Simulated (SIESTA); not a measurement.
## TlCl under changes of volume

One of the cells (28.179 Å³/atom); the others are scaled copies at fixed shape and fractional positions:

```
CELL_PARAMETERS angstrom
3.83400 0.00000 0.00000
0.00000 3.83400 0.00000
0.00000 0.00000 3.83400
ATOMIC_POSITIONS crystal
Tl 0.00000 0.00000 0.00000
Cl 0.50000 0.50000 0.50000
```

```yaml
Program: SIESTA 5.4.2
Functional: LDA
Potentials_or_basis: PseudoDojo 0.4 standard (LDA files)
Basis: DZP (energy shift 0.003 Ry; two zetas on semicore shells)
Grid_cutoff: 800 Ry
Energy_shift: 0.003 Ry
k_mesh: 7 × 7 × 7
Occupations: fermi-dirac, width 0.05 eV
Spin: no spin polarisation
```

```csv
volume (Å³/atom),energy over the lowest point (meV/atom),pressure (GPa),gap on the mesh (eV)
26.488,0.00,-1.7,2.30
27.052,6.98,-2.2,2.32
27.615,15.77,-2.7,2.35
28.179,26.12,-3.1,2.37
28.743,37.83,-3.5,2.39
29.306,?,?,?
29.870,64.79,-4.1,2.43
```

Question: What does the run at 29.306 Å³/atom give?

Answer: Energy over the lowest point 50.77 meV/atom; pressure -3.8 GPa; gap on the mesh 2.41 eV.

Worked out: A Birch-Murnaghan fit of order 3 (a polynomial in V^(-2/3)) to the other rows has no minimum within the range. It gives 50.77 meV/atom at 29.306 Å³/atom, against the run's 50.77, and -dE/dV = -3.8 GPa, against -3.8. A straight line through the other rows of the gap, of slope 1.09 eV per unit of ln V (its deformation potential), gives 2.41 eV, against the run's 2.41.

Energies are extrapolated to zero smearing.

Caveats: spin-orbit coupling is left out, which as a rule narrows the gap of such compounds by several tenths of an eV; an odd mesh through Γ misses points on the zone boundary, where band edges often lie; the basis of atomic orbitals isn't converged, which shifts pressures, moduli and gaps.

Run times: 7 timed runs behind this (LDA single point; inputs of 2 atoms) took 40 to 52 s of wall time each (median 47 s), on one thread of Intel Xeon 6975P-C (Granite Rapids). Launch command of the longest: `siesta < TlCl.fdf > TlCl.out 2>&1`. The hosts were shared, so the times are rough.
